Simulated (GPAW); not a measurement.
# NdH2 (Fm-3m) in GPAW: convergence with smearing width (eV)

Aim: find how far smearing width (eV) must go before the results for NdH2 settle, at LDA. This setting moves, with any that are tied to it; all else stays.

All numbers are computed with GPAW 26.7.0; they aren't measurements. Logs are shortened: lines on timing, memory, paths and dates and some standing lists are left out, and cuts for length are marked. The log counts tension as positive stress, the text compression.

## 1. Starting point

The structure is cubic, space group Fm-3m (No. 225). Conventional cell: a = 5.470 Å, b = 5.470 Å, c = 5.470 Å, α = 90.00°, β = 90.00°, γ = 90.00°. Nd (site symmetry m-3m) has 8 H at 2.37 Å as nearest neighbours. Around H (site symmetry -43m) lie 4 Nd at 2.37 Å.

## 2. With smearing width (eV) 0.5

run.py reads:

```python
from ase.dft.bandgap import bandgap
from ase.io import read, write
from ase.units import GPa
from gpaw import GPAW, PW

atoms = read('POSCAR')
atoms.set_initial_magnetic_moments([3.0, 0.0, 0.0])

calc = GPAW(mode=PW(800),
            xc='LDA',
            kpts={'size': (6, 6, 6), 'gamma': True},
            occupations={'name': 'fermi-dirac', 'width': 0.5},
            nbands=21,
            convergence={'density': 1e-05, 'energy': 1e-05},
            maxiter=100,
            txt='gpaw.txt')
atoms.calc = calc
energy = atoms.get_potential_energy()
forces = atoms.get_forces()
stress = atoms.get_stress()
calc.write('gs.gpw')
write('result.traj', atoms)
print(f'Energy: {energy:.6f} eV')
print('Forces (eV/A):')
print(forces.round(4))
print('Stress (GPa):', (stress / GPa).round(3))
print('Moments:', calc.get_magnetic_moments().round(3))
print('Fermi level:', round(calc.get_fermi_level(), 4), 'eV')
print(f'Gap: {bandgap(calc)[0]:.4f} eV, direct: {bandgap(calc, direct=True)[0]:.4f} eV')
```

POSCAR reads:

```
NdH2
1.0
    0.0000000000      2.7350000000      2.7350000000
    2.7350000000      0.0000000000      2.7350000000
    2.7350000000      2.7350000000      0.0000000000
Nd H
1 2
Direct
    0.0000000000      0.0000000000      0.0000000000
    0.7500000000      0.7500000000      0.7500000000
    0.2500000000      0.2500000000      0.2500000000
```

Potentials or basis: the program's PAW data sets (release 1.2.1) made for this functional, pw.

Launch:

```bash
> OMP_NUM_THREADS=1 python run.py
```

Wall time 44 s (1 thread of Arm Neoverse V1, shared host); peak memory 0.21 GiB.

What came out:

- Free energy: -17.1611 eV
- Pressure: -0.9 GPa
- Band gap on the k mesh: none (metal or under the smearing width)
- Net moment: 3.12 μB per cell
- Site moments: Nd +2.90; H -0.01 μB

## 3. With smearing width (eV) 0.3

Edit run.py of step 2 so:

```diff
@@ -11,3 +11,3 @@
             kpts={'size': (6, 6, 6), 'gamma': True},
-            occupations={'name': 'fermi-dirac', 'width': 0.5},
+            occupations={'name': 'fermi-dirac', 'width': 0.3},
             nbands=21,
```

POSCAR is that of step 2.

Potentials or basis: the program's PAW data sets (release 1.2.1) made for this functional, pw.

Launch:

```bash
> OMP_NUM_THREADS=1 python run.py
```

Run time: 47 s. Hardware: 1 thread of Arm Neoverse V1, shared host; peak memory 0.21 GiB.

Results:

* Free energy: -16.0018 eV
* Pressure: -1.4 GPa
* Band gap on the k mesh: none (metal or under the smearing width)
* Net moment: 3.45 μB per cell
* Site moments: Nd +3.16; H -0.01 μB

## 4. With smearing width (eV) 0.2

Edit run.py of step 3 so:

```diff
@@ -11,3 +11,3 @@
             kpts={'size': (6, 6, 6), 'gamma': True},
-            occupations={'name': 'fermi-dirac', 'width': 0.3},
+            occupations={'name': 'fermi-dirac', 'width': 0.2},
             nbands=21,
```

POSCAR is that of step 3.

Launch:

```bash
> OMP_NUM_THREADS=1 python run.py
```

Wall time 45 s (1 thread of Arm Neoverse V1, shared host); peak memory 0.21 GiB.

The run converged. Its results:

```
Free energy            : -15.4928 eV
Pressure               : -1.7 GPa
Band gap on the k mesh : none (metal or under the smearing width)
Net moment             : 3.51 μB per cell
Site moments           : Nd +3.19; H -0.01 μB
```

## 5. With smearing width (eV) 0.15

Edit run.py of step 4 so:

```diff
@@ -11,3 +11,3 @@
             kpts={'size': (6, 6, 6), 'gamma': True},
-            occupations={'name': 'fermi-dirac', 'width': 0.2},
+            occupations={'name': 'fermi-dirac', 'width': 0.15},
             nbands=21,
```

POSCAR is that of step 4.

Launch:

```bash
> OMP_NUM_THREADS=1 python run.py
```

Run time: 46 s. Hardware: 1 thread of Arm Neoverse V1, shared host; peak memory 0.21 GiB.

It converged, with:

| Property | Result |
| --- | --- |
| Free energy | -15.2568 eV |
| Pressure | -2.0 GPa |
| Band gap on the k mesh | none (metal or under the smearing width) |
| Net moment | 3.54 μB per cell |
| Site moments | Nd +3.20; H -0.01 μB |

## 6. With smearing width (eV) 0.1

Edit run.py of step 5 so:

```diff
@@ -11,3 +11,3 @@
             kpts={'size': (6, 6, 6), 'gamma': True},
-            occupations={'name': 'fermi-dirac', 'width': 0.15},
+            occupations={'name': 'fermi-dirac', 'width': 0.1},
             nbands=21,
```

POSCAR is that of step 5.

Potentials or basis: the program's PAW data sets (release 1.2.1) made for this functional, pw.

Launch:

```bash
> OMP_NUM_THREADS=1 python run.py
```

Run time: 48 s. Hardware: 1 thread of Arm Neoverse V1, shared host; peak memory 0.21 GiB.

It converged, with:

```
Free energy            : -15.0392 eV
Pressure               : -2.3 GPa
Band gap on the k mesh : none (metal or under the smearing width)
Net moment             : 3.58 μB per cell
Site moments           : Nd +3.21; H -0.01 μB
```

## 7. With smearing width (eV) 0.05

Edit run.py of step 6 so:

```diff
@@ -11,3 +11,3 @@
             kpts={'size': (6, 6, 6), 'gamma': True},
-            occupations={'name': 'fermi-dirac', 'width': 0.1},
+            occupations={'name': 'fermi-dirac', 'width': 0.05},
             nbands=21,
```

POSCAR is that of step 6.

Launch:

```bash
> OMP_NUM_THREADS=1 python run.py
```

Wall time 50 s (1 thread of Arm Neoverse V1, shared host); peak memory 0.21 GiB.

The run converged. Its results:

* Free energy: -14.8535 eV
* Pressure: -2.6 GPa
* Band gap on the k mesh: none (metal or under the smearing width)
* Net moment: 3.63 μB per cell
* Site moments: Nd +3.22; H -0.01 μB

## 8. With smearing width (eV) 0.025

Edit run.py of step 7 so:

```diff
@@ -11,3 +11,3 @@
             kpts={'size': (6, 6, 6), 'gamma': True},
-            occupations={'name': 'fermi-dirac', 'width': 0.05},
+            occupations={'name': 'fermi-dirac', 'width': 0.025},
             nbands=21,
```

POSCAR is that of step 7.

Launch:

```bash
> OMP_NUM_THREADS=1 python run.py
```

Run time: 52 s. Hardware: 1 thread of Arm Neoverse V1, shared host; peak memory 0.21 GiB.

Results (log left out):

| Property | Result |
| --- | --- |
| Free energy | -14.7854 eV |
| Pressure | -2.9 GPa |
| Band gap on the k mesh | none (metal or under the smearing width) |
| Net moment | 3.64 μB per cell |
| Site moments | Nd +3.23; H -0.01 μB |

## 9. With smearing width (eV) 0.01

Edit run.py of step 8 so:

```diff
@@ -11,3 +11,3 @@
             kpts={'size': (6, 6, 6), 'gamma': True},
-            occupations={'name': 'fermi-dirac', 'width': 0.025},
+            occupations={'name': 'fermi-dirac', 'width': 0.01},
             nbands=21,
```

POSCAR is that of step 8.

Potentials or basis: the program's PAW data sets (release 1.2.1) made for this functional, pw.

Launch:

```bash
> OMP_NUM_THREADS=1 python run.py
```

gpaw.txt:

```text
__  _  _
 | _ |_)|_||  |
 |__||  | ||/\| - 26.7.0

Input parameters:
  mode=PW(ecut=800.0),
  convergence={'density': 1e-05, 'energy': 1e-05},
  kpts=MonkhorstPack(size=(6, 6, 6), gamma=True),
  maxiter=100,
  nbands=21,
  occupations=Occupations(name='fermi-dirac', width=0.01),
  xc=XC(name='LDA')

Diagonalizing LCAO Hamiltonian
Converting LCAO to pw mode

                    H

           H

       Nd

Atoms  # Å, Bohr magnetons
|   | symbol |        x |        y |        z |    initial magnetic moments |
|---|--------|----------|----------|----------|-----------------------------|
| 0 |     Nd | 0.000000 | 0.000000 | 0.000000 | ( 0.0000,  0.0000,  3.0000) |
| 1 |      H | 4.102500 | 4.102500 | 4.102500 | ( 0.0000,  0.0000,  0.0000) |
| 2 |      H | 1.367500 | 1.367500 | 1.367500 | ( 0.0000,  0.0000,  0.0000) |

Unit cell  # Å
| periodic |        x |        y |        z |  lengths |    angles |
|----------|----------|----------|----------|----------|-----------|
|      yes | 0.000000 | 2.735000 | 2.735000 | 3.867874 | 60.000000 |
|      yes | 2.735000 | 0.000000 | 2.735000 | 3.867874 | 60.000000 |
|      yes | 2.735000 | 2.735000 | 0.000000 | 3.867874 | 60.000000 |

Number of symmetries: 48
Symmetry operations  # r_c * U_cc + t_c -> r_c
|    | kind |            matrix            |
|----|------|------------------------------|
|  0 |  σ   |  1, 0, 0,  1, 0,-1,  1,-1, 0 |
|  1 |  C2  |  1, 0, 0,  1,-1, 0,  1, 0,-1 |
|  2 |  E   |  1, 0, 0,  0, 1, 0,  0, 0, 1 |
|  3 |  σ   |  1, 0, 0,  0, 0, 1,  0, 1, 0 |
|  4 |  C4  |  1, 0,-1,  1, 0, 0,  1,-1, 0 |
|  5 |  S6  |  1, 0,-1,  1,-1, 0,  1, 0, 0 |
|  6 |  σ   |  1, 0,-1,  0, 1,-1,  0, 0,-1 |
|  7 |  C3  |  1, 0,-1,  0, 0,-1,  0, 1,-1 |
|  8 |  S6  |  1,-1, 0,  1, 0, 0,  1, 0,-1 |
|  9 |  C4  |  1,-1, 0,  1, 0,-1,  1, 0, 0 |
| 10 |  C3  |  1,-1, 0,  0,-1, 1,  0,-1, 0 |
| 11 |  σ   |  1,-1, 0,  0,-1, 0,  0,-1, 1 |
| 12 |  σ   |  0, 1, 0,  1, 0, 0,  0, 0, 1 |
| 13 |  C4  |  0, 1, 0,  0, 1,-1, -1, 1, 0 |
| 14 |  C3  |  0, 1, 0,  0, 0, 1,  1, 0, 0 |
| 15 |  S6  |  0, 1, 0, -1, 1, 0,  0, 1,-1 |
| 16 |  C2  |  0, 1,-1,  1, 0,-1,  0, 0,-1 |
| 17 |  σ   |  0, 1,-1,  0, 1, 0, -1, 1, 0 |
| 18 |  S4  |  0, 1,-1,  0, 0,-1,  1, 0,-1 |
| 19 |  C4  |  0, 1,-1, -1, 1, 0,  0, 1, 0 |
| 20 |  C3  |  0, 0, 1,  1, 0, 0,  0, 1, 0 |
| 21 |  σ   |  0, 0, 1,  0, 1, 0,  1, 0, 0 |
| 22 |  S6  |  0, 0, 1,  0,-1, 1, -1, 0, 1 |
| 23 |  C4  |  0, 0, 1, -1, 0, 1,  0,-1, 1 |
| 24 |  S4  |  0, 0,-1,  1, 0,-1,  0, 1,-1 |
| 25 |  C3  |  0, 0,-1,  0, 1,-1,  1, 0,-1 |
| 26 |  C2  |  0, 0,-1,  0,-1, 0, -1, 0, 0 |
| 27 |  S6  |  0, 0,-1, -1, 0, 0,  0,-1, 0 |
| 28 |  S4  |  0,-1, 1,  1,-1, 0,  0,-1, 0 |
| 29 |  C4  |  0,-1, 1,  0, 0, 1, -1, 0, 1 |
| 30 |  C2  |  0,-1, 1,  0,-1, 0,  1,-1, 0 |
| 31 |  σ   |  0,-1, 1, -1, 0, 1,  0, 0, 1 |
| 32 |  C3  |  0,-1, 0,  1,-1, 0,  0,-1, 1 |
| 33 |  S6  |  0,-1, 0,  0, 0,-1, -1, 0, 0 |
| 34 |  S4  |  0,-1, 0,  0,-1, 1,  1,-1, 0 |
| 35 |  C2  |  0,-1, 0, -1, 0, 0,  0, 0,-1 |
| 36 |  C2  | -1, 1, 0,  0, 1, 0,  0, 1,-1 |
| 37 |  S6  | -1, 1, 0,  0, 1,-1,  0, 1, 0 |
| 38 |  S4  | -1, 1, 0, -1, 0, 1, -1, 0, 0 |
| 39 |  C3  | -1, 1, 0, -1, 0, 0, -1, 0, 1 |
[... 108 lines left out ...]
  PPCG
  Converge bands: occupied
  niter=2

density mixing:
  MSR1-Mixer
  Pratt-step length: 0.05
  Maximum mixing coefficient: 0.75
  Old densities: 10
  SVD Regularization: 0.005
  Good broyden scale: 1.0
  Trust region scale: 1.0
  Backstep threshold: 4.0
  History deletion threshold: 6.0
  Fourier metric: weight=20.0, sigma=0.015

occupation numbers:
  Fermi-Dirac:
    width: 0.0100  # eV

poisson solver:
  ecut: 6400.0  # eV

xc functional:
  name: None

convergence criteria:
- Maximum integral of absolute [dens]ity change: 1e-05 electrons / valence electron
- Maximum [total energy] change in last 3 cyles: 1e-05 eV / valence electron
- Maximum integral of absolute [eigenst]ate change: 4e-08 eV^2 / valence electron
maximum number of iterations: 100

SCF iterations
|iter     | |      energy | eigst |  dens |  magmom |
|---------|-|-------------|-------|-------|---------|
|iter:   1| |  -26.204580 | -0.12 |       |  +3.0078|
|iter:   2| |  -18.530419 | -1.14 | -0.26 |  +2.8741|
|iter:   3| |  -16.212500 | -0.19 | -0.45 |  +2.8626|
|iter:   4| |  -15.002020 | -1.49 | -0.60 |  +2.9500|
|iter:   5| |  -15.575769 | -1.00 | -0.80 |  +3.3327|
|iter:   6| |  -14.757783 | -1.47 | -0.72 |  +3.3070|
|iter:   7| |  -14.791605 | -2.63 | -1.61 |  +3.4568|
|iter:   8| |  -14.769686 | -3.83 | -1.65 |  +3.5538|
|iter:   9| |  -14.757053 | -4.29 | -1.79 |  +3.6132|
|iter:  10| |  -14.756781 | -5.72 | -2.42 |  +3.6296|
|iter:  11| |  -14.756790 | -6.13 | -2.90 |  +3.6370|
|iter:  12| |  -14.756778c| -7.01 | -3.17 |  +3.6379|
|iter:  13| |  -14.756774c| -7.35 | -3.78 |  +3.6392|
|iter:  14| |  -14.756773c| -7.51c| -4.35 |  +3.6392|
|iter:  15| |  -14.756773c| -8.07c| -4.49 |  +3.6390|
|iter:  16| |  -14.756773c| -8.35c| -4.96 |  +3.6389|
|iter:  17| |  -14.756773c| -9.28c| -5.83c|  +3.6389|

Converged in 17 steps
Energy contributions relative to reference atoms: (reference = -261717.760991)

Energy contributions:
  Kinetic:         -33.122218
  Coulomb:          24.858416
  Zero:              1.581859
  External:          0.000000
  Xc:               -8.069944
  Entropy:          -0.009772
  Spinorbit:         0.000000
  ----------------------------
  Free energy:     -14.761659
  Extrapolated:    -14.756773

dipole moment: (-33.309916, -33.309916, -33.309916)  # |e|*Ang

Total magnetic moment: (0.000000, 0.000000, 3.638895)

Local magnetic moments
|        x |        y |         z |
|----------|----------|-----------|
| 0.000000 | 0.000000 |  3.225763 |  # Nd   0
| 0.000000 | 0.000000 | -0.009863 |  # H    1
| 0.000000 | 0.000000 | -0.009863 |  # H    2

Fermi level: 7.581
Eigenvalues  # (at kpt = [0.000, 0.000, 0.000])
| band index |      eig [eV] | occ [0-1] |      eig [eV] | occ [0-1] |
|------------|---------------|-----------|---------------|-----------|
|          0 |       -29.645 |     1.000 |       -28.153 |     1.000 |
|          1 |       -10.438 |     1.000 |        -9.237 |     1.000 |
|          2 |       -10.438 |     1.000 |        -9.237 |     1.000 |
|          3 |       -10.438 |     1.000 |        -9.237 |     1.000 |
|          4 |         0.805 |     1.000 |         1.099 |     1.000 |
|          5 |         5.393 |     1.000 |         5.868 |     1.000 |
|          6 |         7.446 |     1.000 |         9.341 |     0.000 |
|          7 |         7.446 |     1.000 |         9.341 |     0.000 |
|          8 |         7.446 |     1.000 |         9.341 |     0.000 |
|          9 |         7.760 |     0.000 |         9.540 |     0.000 |
|         10 |         7.760 |     0.000 |         9.540 |     0.000 |
|         11 |         7.760 |     0.000 |         9.540 |     0.000 |
|         12 |         8.831 |     0.000 |         9.935 |     0.000 |
|         13 |         8.831 |     0.000 |         9.935 |     0.000 |
|         14 |         8.831 |     0.000 |         9.935 |     0.000 |
|        ... |               |           |               |           |
|         20 |        18.657 |     0.000 |        19.281 |     0.000 |

No gap
No difference between direct/indirect transitions

Forces  # eV/Ang
|        x |        y |        z |
|----------|----------|----------|
| -0.00000 |  0.00000 | -0.00000 |  # Nd   0
|  0.00000 | -0.00000 |  0.00000 |  # H    1
| -0.00000 |  0.00000 | -0.00000 |  # H    2

Stress tensor  # eV/Ang^3
|         x |         y |         z |
|-----------|-----------|-----------|
|  0.018836 |  0.000000 | -0.000000 |
|  0.000000 |  0.018836 | -0.000000 |
| -0.000000 | -0.000000 |  0.018836 |

# Writing to gs.gpw (mode='')
```

Run time: 55 s. Hardware: 1 thread of Arm Neoverse V1, shared host; peak memory 0.22 GiB.

What came out:

```
Free energy            : -14.7617 eV
Pressure               : -3.0 GPa
Band gap on the k mesh : none (metal or under the smearing width)
Net moment             : 3.64 μB per cell
Site moments           : Nd +3.23; H -0.01 μB
```

## 10. Result

| smearing width (eV) | energy less the tightest run, at zero smearing (meV/atom) | pressure (GPa) | largest site moment (μB) | SCF cycles | CPU time (s) | peak memory (GiB) |
| --- | --- | --- | --- | --- | --- | --- |
| 0.5 | -269.24 | -0.93 | 2.90 | 13 | 44 | 0.21 |
| 0.3 | -149.83 | -1.37 | 3.16 | 14 | 47 | 0.21 |
| 0.2 | -83.28 | -1.75 | 3.19 | 13 | 45 | 0.21 |
| 0.15 | -52.61 | -1.99 | 3.20 | 13 | 46 | 0.21 |
| 0.1 | -25.78 | -2.27 | 3.21 | 14 | 48 | 0.21 |
| 0.05 | -5.65 | -2.62 | 3.22 | 15 | 50 | 0.21 |
| 0.025 | -0.71 | -2.88 | 3.23 | 16 | 52 | 0.21 |
| 0.01 | 0.00 | -3.02 | 3.23 | 17 | 55 | 0.22 |

Against the tightest run, the energy stays within 1 meV/atom from 0.025 on; the largest site moment stays within 0.02 μB from 0.1 on. Not settled before the last step: the pressure (to 0.1 GPa). Narrower smearing needs a denser k mesh, so at a fixed mesh the narrowest width isn't the most accurate. The tightest run that finished is the yardstick and may itself not be fully converged.

Caveats: one-centre terms of the f shell are cut off; the magnetic or orbital state may not be the lowest; spin-orbit coupling is left out, which moves the levels of the heavy elements; without U or exact exchange the f levels are misplaced, which can close gaps and shift moments and volumes.
